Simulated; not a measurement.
**Structures of TlPd3: which is lowest?**

Plane-wave DFT with scalar-relativistic PAW potentials, cutoff 420 eV, Γ-centred meshes chosen by cell and gap, Gaussian smearing with energies taken to zero width. Every cell was relaxed (cell and atoms) in a run of its own, within the symmetry of its start. Functional: PBE.

Relaxed structures (starts from databases or built by putting these elements on another compound's sites):
A. Pm-3m, 4 atoms in the computed cell, a = 4.086 Å; sites (symmetry × multiplicity) Tl m-3m × 1, Pd 4/mm.m × 3; start: database
B. Pm-3n, 8 atoms in the computed cell, a = 5.194 Å; sites (symmetry × multiplicity) Tl m-3. × 2, Pd -4m.2 × 6; start: built
C. I4/mmm, 4 atoms in the computed cell, a = 4.218 Å, c = 7.650 Å; sites (symmetry × multiplicity) Tl 4/mmm × 2, Pd -4m2 × 4 + 4/mmm × 2; start: database
D. P6_3/mmc, 8 atoms in the computed cell, a = 5.820 Å, c = 4.659 Å; sites (symmetry × multiplicity) Tl -6m2 × 2, Pd mm2 × 6; start: built

**Question.** Rank them by energy. Could pressure change the order?

**Answer.**
```csv
structure,group,E − E(lowest) (meV/atom),V (Å³/atom),gap on mesh (eV)
C,I4/mmm,0.0,17.01,0.00
D,P6_3/mmc,16.8,17.08,0.00
A,Pm-3m,23.7,17.05,0.00
B,Pm-3n,157,17.51,0.00
```

C is lowest, 17 meV/atom under D. The two lowest differ in volume by under 3 %, too little for a first-order estimate of what pressure does to that pair (other pairs aren't weighed here); with rigid cells even 3 % in favour of the higher one would need about 5 GPa. Other structures may lie lower than all of these, and vibrations aren't counted.

Spin-orbit coupling is left out, which matters for the bands of heavy elements. For Tl, Pb and Bi spin-orbit coupling shifts energies too.

Timing: 4 timed runs behind this (PBE cell relaxation; inputs of 4 to 8 atoms) needed 71 s to 2.6 min of wall time each, on one thread of various AMD EPYC and Arm Neoverse processors (where recorded). Launch command of the longest: `dft run input.yaml --threads 1 --pin off --max-ram 2560MiB --backend cpu --events-out ev --progress --plain --runs-dir out`. Some hosts were shared, and the program was a development build.
